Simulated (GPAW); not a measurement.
# CaO (Fm-3m) in GPAW: settings compared

One crystal, CaO, is run at these levels: PBE, LDA, PBEsol; tasks: relaxation of cell and atoms.

All numbers are computed with GPAW 26.7.0; they aren't measurements. Logs are shortened: lines on timing, memory, paths and dates and some standing lists are left out, and cuts for length are marked. The log counts tension as positive stress, the text compression.

## (1) The structure

Symmetry: Fm-3m, No. 225, cubic system. The conventional cell has a = 4.807 Å, b = 4.807 Å, c = 4.807 Å, α = 90.00°, β = 90.00°, γ = 90.00°. Ca (site symmetry m-3m) has 6 O at 2.40 Å as nearest neighbours. Around O (site symmetry m-3m) lie 6 Ca at 2.40 Å.

The cell is a database's computed one.

## (2) Relaxation of cell and atoms, PBE

The input, run.py:

```python
from ase.filters import FrechetCellFilter
from ase.io import read, write
from ase.optimize import BFGS
from gpaw import GPAW, PW

atoms = read('CaO.xyz')

calc = GPAW(mode=PW(800),
            xc='PBE',
            kpts={'size': (10, 10, 10), 'gamma': True},
            occupations={'name': 'fermi-dirac', 'width': 0.05},
            nbands=16,
            convergence={'density': 1e-05, 'forces': 0.0001},
            maxiter=150,
            txt='gpaw.txt')
atoms.calc = calc
opt = BFGS(FrechetCellFilter(atoms), trajectory='relax.traj', logfile='-')
done = opt.run(fmax=0.02, steps=100)
calc.write('gs.gpw')
write('result.traj', atoms)
print('Converged:', done)
print('Cell:', atoms.cell.cellpar().round(4))
print('Volume:', round(atoms.get_volume(), 4))
print(atoms.get_scaled_positions().round(5))
```

The input, CaO.xyz:

```xyz
2
Lattice="0.0000000000 2.4035556960 2.4035556960 2.4035556960 0.0000000000 2.4035556960 2.4035556960 2.4035556960 0.0000000000" Properties=species:S:1:pos:R:3 pbc="T T T"
Ca     0.0000000000      0.0000000000      0.0000000000
O      2.4035556960      2.4035556960      2.4035556960
```

Potentials or basis: GPAW PAW data sets (gpaw-data 1.2.1), pw.

On the command line:

```sh
> OMP_NUM_THREADS=1 python run.py
```

gpaw.txt:

```text
__  _  _
 | _ |_)|_||  |
 |__||  | ||/\| - 26.7.0

Input parameters:
  mode=PW(ecut=800.0),
  convergence={'density': 1e-05, 'forces': 0.0001},
  kpts=MonkhorstPack(size=(10, 10, 10), gamma=True),
  maxiter=150,
  nbands=16,
  occupations=Occupations(name='fermi-dirac', width=0.05),
  xc=XC(name='PBE')

Diagonalizing LCAO Hamiltonian
Converting LCAO to pw mode

               O

       Ca

Atoms  # Å, Bohr magnetons
|   | symbol |        x |        y |        z |    initial magnetic moments |
|---|--------|----------|----------|----------|-----------------------------|
| 0 |     Ca | 0.000000 | 0.000000 | 0.000000 | ( 0.0000,  0.0000,  0.0000) |
| 1 |      O | 2.403556 | 2.403556 | 2.403556 | ( 0.0000,  0.0000,  0.0000) |

Unit cell  # Å
| periodic |        x |        y |        z |  lengths |    angles |
|----------|----------|----------|----------|----------|-----------|
|      yes | 0.000000 | 2.403556 | 2.403556 | 3.399141 | 60.000000 |
|      yes | 2.403556 | 0.000000 | 2.403556 | 3.399141 | 60.000000 |
|      yes | 2.403556 | 2.403556 | 0.000000 | 3.399141 | 60.000000 |

Number of symmetries: 48
Symmetry operations  # r_c * U_cc + t_c -> r_c
|    | kind |            matrix            |
|----|------|------------------------------|
|  0 |  σ   |  1, 0, 0,  1, 0,-1,  1,-1, 0 |
|  1 |  C2  |  1, 0, 0,  1,-1, 0,  1, 0,-1 |
|  2 |  E   |  1, 0, 0,  0, 1, 0,  0, 0, 1 |
|  3 |  σ   |  1, 0, 0,  0, 0, 1,  0, 1, 0 |
|  4 |  C4  |  1, 0,-1,  1, 0, 0,  1,-1, 0 |
|  5 |  S6  |  1, 0,-1,  1,-1, 0,  1, 0, 0 |
|  6 |  σ   |  1, 0,-1,  0, 1,-1,  0, 0,-1 |
|  7 |  C3  |  1, 0,-1,  0, 0,-1,  0, 1,-1 |
|  8 |  S6  |  1,-1, 0,  1, 0, 0,  1, 0,-1 |
|  9 |  C4  |  1,-1, 0,  1, 0,-1,  1, 0, 0 |
| 10 |  C3  |  1,-1, 0,  0,-1, 1,  0,-1, 0 |
| 11 |  σ   |  1,-1, 0,  0,-1, 0,  0,-1, 1 |
| 12 |  σ   |  0, 1, 0,  1, 0, 0,  0, 0, 1 |
| 13 |  C4  |  0, 1, 0,  0, 1,-1, -1, 1, 0 |
| 14 |  C3  |  0, 1, 0,  0, 0, 1,  1, 0, 0 |
| 15 |  S6  |  0, 1, 0, -1, 1, 0,  0, 1,-1 |
| 16 |  C2  |  0, 1,-1,  1, 0,-1,  0, 0,-1 |
| 17 |  σ   |  0, 1,-1,  0, 1, 0, -1, 1, 0 |
| 18 |  S4  |  0, 1,-1,  0, 0,-1,  1, 0,-1 |
| 19 |  C4  |  0, 1,-1, -1, 1, 0,  0, 1, 0 |
| 20 |  C3  |  0, 0, 1,  1, 0, 0,  0, 1, 0 |
| 21 |  σ   |  0, 0, 1,  0, 1, 0,  1, 0, 0 |
| 22 |  S6  |  0, 0, 1,  0,-1, 1, -1, 0, 1 |
| 23 |  C4  |  0, 0, 1, -1, 0, 1,  0,-1, 1 |
| 24 |  S4  |  0, 0,-1,  1, 0,-1,  0, 1,-1 |
| 25 |  C3  |  0, 0,-1,  0, 1,-1,  1, 0,-1 |
| 26 |  C2  |  0, 0,-1,  0,-1, 0, -1, 0, 0 |
| 27 |  S6  |  0, 0,-1, -1, 0, 0,  0,-1, 0 |
| 28 |  S4  |  0,-1, 1,  1,-1, 0,  0,-1, 0 |
| 29 |  C4  |  0,-1, 1,  0, 0, 1, -1, 0, 1 |
| 30 |  C2  |  0,-1, 1,  0,-1, 0,  1,-1, 0 |
| 31 |  σ   |  0,-1, 1, -1, 0, 1,  0, 0, 1 |
| 32 |  C3  |  0,-1, 0,  1,-1, 0,  0,-1, 1 |
| 33 |  S6  |  0,-1, 0,  0, 0,-1, -1, 0, 0 |
[... 184 lines left out ...]
|          1 |       -13.645 |     2.000 |
|          2 |       -13.645 |     2.000 |
|          3 |       -13.645 |     2.000 |
|          4 |       -10.711 |     2.000 |
|          5 |         4.775 |     2.000 |
[... 8 lines left out ...]
|         14 |        19.773 |     0.000 |
|         15 |        27.391 |     0.000 |

Gap: 3.691 eV
Transition (v -> c):
  (s=0, k=0, n=7, [0.00, 0.00, 0.00]) -> (s=0, k=41, n=8, [0.50, 0.50, 0.00])
Direct/indirect transitions are different
Direct gap: 4.067 eV
Transition at: (s=0, k=41, n=7, [0.50, 0.50, 0.00])

Stress tensor  # eV/Ang^3
|         x |         y |         z |
|-----------|-----------|-----------|
| -0.013464 |  0.000000 |  0.000000 |
|  0.000000 | -0.013464 |  0.000000 |
|  0.000000 |  0.000000 | -0.013464 |

Forces  # eV/Ang
|        x |       y |       z |
|----------|---------|---------|
| -0.00000 | 0.00000 | 0.00000 |  # Ca   0
|  0.00000 | 0.00000 | 0.00000 |  # O    1

Interpolating wave functions to new cell

               O

       Ca

Atoms  # Å, Bohr magnetons
|   | symbol |         x |        y |        z |    initial magnetic moments |
|---|--------|-----------|----------|----------|-----------------------------|
| 0 |     Ca | -0.000000 | 0.000000 | 0.000000 | ( 0.0000,  0.0000,  0.0000) |
| 1 |      O |  2.406768 | 2.406768 | 2.406768 | ( 0.0000,  0.0000,  0.0000) |

Unit cell  # Å
| periodic |        x |         y |         z |  lengths |    angles |
|----------|----------|-----------|-----------|----------|-----------|
|      yes | 0.000000 |  2.406768 |  2.406768 | 3.403683 | 60.000000 |
|      yes | 2.406768 | -0.000000 |  2.406768 | 3.403683 | 60.000000 |
|      yes | 2.406768 |  2.406768 | -0.000000 | 3.403683 | 60.000000 |

Number of symmetries: 48
Symmetry operations  # r_c * U_cc + t_c -> r_c
|    | kind |            matrix            |
|----|------|------------------------------|
|  0 |  σ   |  1, 0, 0,  1, 0,-1,  1,-1, 0 |
|  1 |  C2  |  1, 0, 0,  1,-1, 0,  1, 0,-1 |
|  2 |  E   |  1, 0, 0,  0, 1, 0,  0, 0, 1 |
|  3 |  σ   |  1, 0, 0,  0, 0, 1,  0, 1, 0 |
|  4 |  C4  |  1, 0,-1,  1, 0, 0,  1,-1, 0 |
|  5 |  S6  |  1, 0,-1,  1,-1, 0,  1, 0, 0 |
|  6 |  σ   |  1, 0,-1,  0, 1,-1,  0, 0,-1 |
|  7 |  C3  |  1, 0,-1,  0, 0,-1,  0, 1,-1 |
|  8 |  S6  |  1,-1, 0,  1, 0, 0,  1, 0,-1 |
|  9 |  C4  |  1,-1, 0,  1, 0,-1,  1, 0, 0 |
| 10 |  C3  |  1,-1, 0,  0,-1, 1,  0,-1, 0 |
| 11 |  σ   |  1,-1, 0,  0,-1, 0,  0,-1, 1 |
| 12 |  σ   |  0, 1, 0,  1, 0, 0,  0, 0, 1 |
| 13 |  C4  |  0, 1, 0,  0, 1,-1, -1, 1, 0 |
| 14 |  C3  |  0, 1, 0,  0, 0, 1,  1, 0, 0 |
| 15 |  S6  |  0, 1, 0, -1, 1, 0,  0, 1,-1 |
| 16 |  C2  |  0, 1,-1,  1, 0,-1,  0, 0,-1 |
| 17 |  σ   |  0, 1,-1,  0, 1, 0, -1, 1, 0 |
| 18 |  S4  |  0, 1,-1,  0, 0,-1,  1, 0,-1 |
| 19 |  C4  |  0, 1,-1, -1, 1, 0,  0, 1, 0 |
| 20 |  C3  |  0, 0, 1,  1, 0, 0,  0, 1, 0 |
| 21 |  σ   |  0, 0, 1,  0, 1, 0,  1, 0, 0 |
| 22 |  S6  |  0, 0, 1,  0,-1, 1, -1, 0, 1 |
| 23 |  C4  |  0, 0, 1, -1, 0, 1,  0,-1, 1 |
| 24 |  S4  |  0, 0,-1,  1, 0,-1,  0, 1,-1 |
| 25 |  C3  |  0, 0,-1,  0, 1,-1,  1, 0,-1 |
| 26 |  C2  |  0, 0,-1,  0,-1, 0, -1, 0, 0 |
| 27 |  S6  |  0, 0,-1, -1, 0, 0,  0,-1, 0 |
| 28 |  S4  |  0,-1, 1,  1,-1, 0,  0,-1, 0 |
| 29 |  C4  |  0,-1, 1,  0, 0, 1, -1, 0, 1 |
| 30 |  C2  |  0,-1, 1,  0,-1, 0,  1,-1, 0 |
| 31 |  σ   |  0,-1, 1, -1, 0, 1,  0, 0, 1 |
| 32 |  C3  |  0,-1, 0,  1,-1, 0,  0,-1, 1 |
| 33 |  S6  |  0,-1, 0,  0, 0,-1, -1, 0, 0 |
[... 181 lines left out ...]
|          1 |       -13.697 |     2.000 |
|          2 |       -13.697 |     2.000 |
|          3 |       -13.697 |     2.000 |
|          4 |       -10.736 |     2.000 |
|          5 |         4.742 |     2.000 |
[... 8 lines left out ...]
|         14 |        19.716 |     0.000 |
|         15 |        27.296 |     0.000 |

Gap: 3.692 eV
Transition (v -> c):
  (s=0, k=0, n=7, [0.00, 0.00, 0.00]) -> (s=0, k=41, n=8, [0.50, 0.50, 0.00])
Direct/indirect transitions are different
Direct gap: 4.069 eV
Transition at: (s=0, k=41, n=7, [0.50, 0.50, 0.00])

Stress tensor  # eV/Ang^3
|         x |         y |         z |
|-----------|-----------|-----------|
| -0.010636 | -0.000000 | -0.000000 |
| -0.000000 | -0.010636 |  0.000000 |
| -0.000000 |  0.000000 | -0.010636 |

Forces  # eV/Ang
|       x |        y |        z |
|---------|----------|----------|
| 0.00000 | -0.00000 | -0.00000 |  # Ca   0
| 0.00000 |  0.00000 | -0.00000 |  # O    1

Interpolating wave functions to new cell

               O

       Ca

Atoms  # Å, Bohr magnetons
|   | symbol |         x |         y |         z |    initial magnetic moments |
|---|--------|-----------|-----------|-----------|-----------------------------|
| 0 |     Ca | -0.000000 | -0.000000 | -0.000000 | ( 0.0000,  0.0000,  0.0000) |
| 1 |      O |  2.419121 |  2.419121 |  2.419121 | ( 0.0000,  0.0000,  0.0000) |

Unit cell  # Å
| periodic |        x |         y |        z |  lengths |    angles |
|----------|----------|-----------|----------|----------|-----------|
|      yes | 0.000000 |  2.419121 | 2.419121 | 3.421154 | 60.000000 |
|      yes | 2.419121 | -0.000000 | 2.419121 | 3.421154 | 60.000000 |
|      yes | 2.419121 |  2.419121 | 0.000000 | 3.421154 | 60.000000 |

Number of symmetries: 48
Symmetry operations  # r_c * U_cc + t_c -> r_c
|    | kind |            matrix            |
|----|------|------------------------------|
|  0 |  σ   |  1, 0, 0,  1, 0,-1,  1,-1, 0 |
|  1 |  C2  |  1, 0, 0,  1,-1, 0,  1, 0,-1 |
|  2 |  E   |  1, 0, 0,  0, 1, 0,  0, 0, 1 |
|  3 |  σ   |  1, 0, 0,  0, 0, 1,  0, 1, 0 |
|  4 |  C4  |  1, 0,-1,  1, 0, 0,  1,-1, 0 |
|  5 |  S6  |  1, 0,-1,  1,-1, 0,  1, 0, 0 |
|  6 |  σ   |  1, 0,-1,  0, 1,-1,  0, 0,-1 |
|  7 |  C3  |  1, 0,-1,  0, 0,-1,  0, 1,-1 |
|  8 |  S6  |  1,-1, 0,  1, 0, 0,  1, 0,-1 |
|  9 |  C4  |  1,-1, 0,  1, 0,-1,  1, 0, 0 |
| 10 |  C3  |  1,-1, 0,  0,-1, 1,  0,-1, 0 |
| 11 |  σ   |  1,-1, 0,  0,-1, 0,  0,-1, 1 |
| 12 |  σ   |  0, 1, 0,  1, 0, 0,  0, 0, 1 |
| 13 |  C4  |  0, 1, 0,  0, 1,-1, -1, 1, 0 |
| 14 |  C3  |  0, 1, 0,  0, 0, 1,  1, 0, 0 |
| 15 |  S6  |  0, 1, 0, -1, 1, 0,  0, 1,-1 |
| 16 |  C2  |  0, 1,-1,  1, 0,-1,  0, 0,-1 |
| 17 |  σ   |  0, 1,-1,  0, 1, 0, -1, 1, 0 |
| 18 |  S4  |  0, 1,-1,  0, 0,-1,  1, 0,-1 |
| 19 |  C4  |  0, 1,-1, -1, 1, 0,  0, 1, 0 |
| 20 |  C3  |  0, 0, 1,  1, 0, 0,  0, 1, 0 |
| 21 |  σ   |  0, 0, 1,  0, 1, 0,  1, 0, 0 |
| 22 |  S6  |  0, 0, 1,  0,-1, 1, -1, 0, 1 |
| 23 |  C4  |  0, 0, 1, -1, 0, 1,  0,-1, 1 |
| 24 |  S4  |  0, 0,-1,  1, 0,-1,  0, 1,-1 |
| 25 |  C3  |  0, 0,-1,  0, 1,-1,  1, 0,-1 |
| 26 |  C2  |  0, 0,-1,  0,-1, 0, -1, 0, 0 |
| 27 |  S6  |  0, 0,-1, -1, 0, 0,  0,-1, 0 |
| 28 |  S4  |  0,-1, 1,  1,-1, 0,  0,-1, 0 |
| 29 |  C4  |  0,-1, 1,  0, 0, 1, -1, 0, 1 |
| 30 |  C2  |  0,-1, 1,  0,-1, 0,  1,-1, 0 |
| 31 |  σ   |  0,-1, 1, -1, 0, 1,  0, 0, 1 |
| 32 |  C3  |  0,-1, 0,  1,-1, 0,  0,-1, 1 |
| 33 |  S6  |  0,-1, 0,  0, 0,-1, -1, 0, 0 |
[... 182 lines left out ...]
|          1 |       -13.895 |     2.000 |
|          2 |       -13.895 |     2.000 |
|          3 |       -13.895 |     2.000 |
|          4 |       -10.830 |     2.000 |
|          5 |         4.619 |     2.000 |
[... 8 lines left out ...]
|         14 |        19.499 |     0.000 |
|         15 |        26.935 |     0.000 |

Gap: 3.693 eV
Transition (v -> c):
  (s=0, k=0, n=7, [0.00, 0.00, 0.00]) -> (s=0, k=41, n=8, [0.50, 0.50, 0.00])
Direct/indirect transitions are different
Direct gap: 4.073 eV
Transition at: (s=0, k=41, n=7, [0.50, 0.50, 0.00])

Stress tensor  # eV/Ang^3
|         x |         y |         z |
|-----------|-----------|-----------|
| -0.000212 |  0.000000 |  0.000000 |
|  0.000000 | -0.000212 | -0.000000 |
|  0.000000 | -0.000000 | -0.000212 |

Forces  # eV/Ang
|        x |        y |       z |
|----------|----------|---------|
| -0.00000 |  0.00000 | 0.00000 |  # Ca   0
|  0.00000 | -0.00000 | 0.00000 |  # O    1

# Writing to gs.gpw (mode='')
```

Wall time 62 s (1 thread of Arm Neoverse V1, shared host); peak memory 0.22 GiB.

Results:

- Free energy: -13.1169 eV
- Relaxed volume: 14.16 Å³/atom
- Relaxed cell: a = 3.421 Å, b = 3.421 Å, c = 3.421 Å, α = 60.00°, β = 60.00°, γ = 60.00°
- Space group after relaxing (to 0.05 Å): Fm-3m (No. 225)
- Energy gained by relaxing: 2.0 meV/atom
- Ionic steps: 3
- Pressure after relaxing: 0.0 GPa
- Band gap on the k mesh: 3.69 eV, indirect (least direct gap 4.07 eV)

Step by step:
```tsv
step	energy change (eV)	largest force (eV/Å)	pressure (GPa)	volume (Å³)
1	0.0000	0.0000	2.16	27.77
2	-0.0014	0.0000	1.70	27.88
3	-0.0040	0.0000	0.03	28.31
```

Final structure:
```
CELL_PARAMETERS angstrom
0.00000 2.41912 2.41912
2.41912 0.00000 2.41912
2.41912 2.41912 0.00000
ATOMIC_POSITIONS crystal
Ca 0.00000 0.00000 0.00000
O 0.50000 0.50000 0.50000
```

Levels at points of the mesh, in eV from the valence-band top:
```
           k point  band 6  band 7  band 8  band 9  band 10  band 11
(0.00, 0.00, 0.00)    0.00    0.00    0.00    4.58     6.19     6.19
(0.50, 0.50, 0.00)   -1.32   -0.38   -0.38    3.69     7.88     8.72
(0.50, 0.50, 0.50)   -2.57   -1.13   -1.13    6.96     8.21     8.21
```

Caveat: the real-space grid changes only in steps as the cell moves. PBE gaps usually lie below the measured ones, often by a third to a half.

(Continued in part 2 of 2.)
